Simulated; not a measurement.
## SbAs under changes of volume

One of the cells (26.599 Å³/atom); the others are scaled copies at fixed shape and fractional positions:

```xyz
2
Lattice="2.0327 1.1736 3.7166 -2.0327 1.1736 3.7166 0.0000 -2.3472 3.7166" Properties=species:S:1:pos:R:3 pbc="T T T"
Sb    0.0000    0.0000    8.5954
As    0.0000    0.0000    2.5544
```

The cell is a database's computed one.

| Quantity | Value |
| --- | --- |
| Program | unnamed code |
| Functional | revPBE |
| Potentials or basis | built-in PAW |
| Cutoff | 420 eV (not typed: the program's choice for these potentials) |
| k mesh | 6 × 6 × 6 |
| Occupations | gaussian, width 0.05 eV |
| Spin | spin-orbit coupling, no magnetisation |

```tsv
volume (Å³/atom)	energy over the lowest point (meV/atom)	pressure (GPa)	largest force (eV/Å)
25.003	48.72	6.7	0.535
25.535	29.34	5.0	0.391
26.067	?	?	?
26.599	6.04	2.1	0.132
27.131	1.08	0.9	0.016
27.663	0.00	-0.2	0.093
28.194	2.41	-1.2	0.194
```

Question: What does the run at 26.067 Å³/atom give?

Answer: Energy over the lowest point 15.30 meV/atom; pressure 3.5 GPa; largest force 0.257 eV/Å.

Worked out: A Birch-Murnaghan fit of order 3 (a polynomial in V^(-2/3)) to the other rows has its minimum at 27.55 Å³/atom with B0 = V·E''(V) = 56 GPa and B' = 4.4 at fixed shape and positions, which overstates the stiffness. It gives 15.30 meV/atom at 26.067 Å³/atom, against the run's 15.30, and -dE/dV = 3.5 GPa, against 3.5.

Energies are extrapolated to zero smearing.

Caveats: the PAW data sets come from PBE, with cores solved anew for the run's functional, which leaves a small shift of forces and pressure.

Cost: 7 timed runs behind this (revPBE single point with spin-orbit coupling; inputs of 2 atoms) took 7.8 to 12 s of wall time each (median 8.6 s), on 2 threads of Arm Neoverse V1. Launch command: `dft run input.yaml --threads 2 --pin off --max-ram 5632MiB --backend cpu --events-out ev --progress --plain --runs-dir out`. The hosts were shared, and the program was a development build.
